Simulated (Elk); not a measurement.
**Band structure of FeCl2**

```yaml
crystal:
  lattice:
    - [3.58500, 0.00000, 0.00000]
    - [-1.79250, 3.10470, 0.00000]
    - [0.00000, 0.00000, 5.73500]
  atoms:
    - { symbol: Fe, position: [0.00000, 0.00000, 0.00000] }
    - { symbol: Cl, position: [0.33333, 0.66667, 0.23900] }
    - { symbol: Cl, position: [0.66667, 0.33333, 0.76100] }
```

Atom numbers follow the list: Fe1, Cl2, Cl3.

The geometry is COD entry 9015767, unchecked; take it as a test cell.

Semilocal functionals without U often leave such compounds metallic or with too small a gap, and the real magnetic order may differ.

Runs of this kind can end on a higher state of the open shell or of the magnetic order, so this needn't be the ground state of the method.

The calculation used DFT, PBE, all-electron APW+lo, Dirac cores, scalar-relativistic bands in Elk 11.2.3 with local patches.

The runs use a Γ-centred 9×9×5 k mesh, Fermi–Dirac smearing of 0.0272 eV, R·Kmax = 8 on the mean sphere radius, lmax = 10, spin-polarised from start moments Fe1 up, ending with a cell moment of 4.00 μB; Elk's stock basis has no local orbital for empty d or f shells, so empty levels can lie too high; no run of a second program bears this one out, and levels, gaps and moments can depend on Elk's basis and start.

Points in fractions of the reciprocal vectors of this cell: Γ (0, 0, 0), M (0.5, 0, 0), K (0.333, 0.333, 0), A (0, 0, 0.5), L (0.5, 0, 0.5), H (0.333, 0.333, 0.5). The path joins them by straight lines in the order Γ–M–K–Γ–A–L–H–A–L; legs that retrace an earlier one aren't tabulated. Energies are in eV from the Fermi level.

Problem. Metal or insulator at this level of theory?

Solution. No gap opens: metallic or semimetallic.

Problem. Tabulate bands 15 to 20 of the spin-up channel, counted from the lowest band of the run, along the path.

Solution. 
```
k (1/Å)  point  band 15  band 16  band 17  band 18  band 19  band 20
   0.00      Γ    -2.49    -1.15    -1.15     3.00     4.73     8.17
   0.20           -2.53    -1.29    -1.17     3.41     5.16     7.60
   0.40           -2.58    -1.44    -1.20     4.28     5.87     6.99
   0.61           -2.68    -1.43    -1.15     4.75     5.72     7.39
   0.81           -2.74    -1.39    -1.09     4.48     5.68     7.14
   1.01      M    -2.78    -1.38    -1.07     4.33     5.63     6.99
   1.16           -2.70    -1.42    -1.19     4.43     5.89     7.04
   1.30           -2.57    -1.50    -1.45     4.60     6.56     7.26
   1.45           -2.52    -1.66    -1.61     4.66     7.33     7.68
   1.60      K    -2.59    -1.69    -1.69     4.65     7.80     7.80
   1.79           -2.47    -1.73    -1.52     4.72     7.37     7.78
   1.99           -2.39    -1.69    -1.34     4.93     6.77     7.80
   2.18           -2.37    -1.54    -1.30     4.96     6.33     7.15
   2.38           -2.43    -1.35    -1.33     4.24     6.07     6.77
   2.57           -2.51    -1.27    -1.18     3.38     5.13     7.63
   2.76      Γ    -2.49    -1.15    -1.15     3.00     4.73     8.17
   2.95           -2.68    -1.12    -1.12     3.29     4.77     8.12
   3.13           -2.84    -1.07    -1.07     3.89     4.82     8.02
   3.31      A    -2.86    -1.05    -1.05     4.26     4.80     7.98
   3.48           -2.57    -1.24    -1.09     4.41     5.09     7.74
   3.65           -2.46    -1.62    -1.19     4.68     5.71     7.41
   3.82           -2.57    -1.76    -1.26     4.67     5.92     7.56
   3.99           -2.68    -1.60    -1.27     4.41     5.65     7.68
   4.16           -2.77    -1.38    -1.25     4.16     5.36     7.54
   4.32      L    -2.81    -1.29    -1.24     4.07     5.25     7.44
   4.47           -2.76    -1.28    -1.27     4.24     5.44     7.57
   4.62           -2.69    -1.34    -1.24     4.66     5.92     7.51
   4.76           -2.66    -1.33    -1.24     5.12     6.43     6.97
   4.91      H    -2.68    -1.28    -1.28     5.32     6.69     6.69
   5.10           -2.62    -1.35    -1.26     5.12     6.55     6.88
   5.30           -2.59    -1.42    -1.39     4.91     6.47     7.18
   5.49           -2.59    -1.67    -1.37     4.86     6.50     7.33
   5.69           -2.47    -1.69    -1.26     4.77     6.00     7.38
   5.88           -2.54    -1.29    -1.11     4.46     5.19     7.70
   6.08      A    -2.86    -1.05    -1.05     4.26     4.80     7.98
```

The Elk run behind this (3 atoms in its input) took 6.6 min of wall time on one thread (processor not recorded).
